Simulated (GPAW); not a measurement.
Crystal: PbSe (Clausthalite).

```
CELL_PARAMETERS angstrom
0.00000 3.06065 3.06065
3.06065 0.00000 3.06065
3.06065 3.06065 0.00000
ATOMIC_POSITIONS crystal
Pb 0.00000 0.00000 0.00000
Se 0.50000 0.50000 0.50000
```

* Program: GPAW 26.7.0
* Task: relaxation of cell and atoms
* Functional: RPBE
* Dispersion: D3(BJ)
* Potentials or basis: the program's PAW data sets (release 1.2.1) made for this functional
* Cutoff: 600 eV
* Basis: pw
* k mesh: 8 × 8 × 8
* Occupations: fermi-dirac, width 0.05 eV
* Spin: no spin polarisation

At the start: pressure -10.5 GPa; volume 28.67 Å³/atom.

Problem. How do energy, volume and symmetry change on relaxing?

Solution. Over 5 steps the energy falls by 200.3 meV/atom and the volume is 23.59 Å³/atom (-17.7 %); space group Fm-3m (No. 225, to 0.05 Å).

Step by step:
```
step  energy change (eV)  largest force (eV/Å)  pressure (GPa)  volume (Å³)
   1              0.0000                0.0000          -10.52        57.34
   2             -0.1392                0.0000           -9.13        55.07
   3             -0.3729                0.0000            4.32        45.02
   4             -0.3993                0.0000           -0.82        47.62
   5             -0.4006                0.0000           -0.05        47.18
```

Final structure:
```
CELL_PARAMETERS angstrom
0.00000 2.86796 2.86796
2.86796 0.00000 2.86796
2.86796 2.86796 0.00000
ATOMIC_POSITIONS crystal
Pb 0.00000 0.00000 0.00000
Se 0.50000 0.50000 0.50000
```

The cell as given is a measured one (28.67 Å³/atom); RPBE+D3(BJ) puts the equilibrium volume -17.7 % from it, thermal expansion not counted.

Caveat: the real-space grid changes only in steps as the cell moves; the volume moved by over 15 % at a fixed basis, so the end points are rough; the volume moved by -18 % from the deposited cell, more than functionals usually miss.

Cost: the RPBE+D3(BJ) cell relaxation behind this (2 atoms in its input) took 90 s of wall time on one thread of Arm Neoverse V1. The host was shared, so the time is rough.
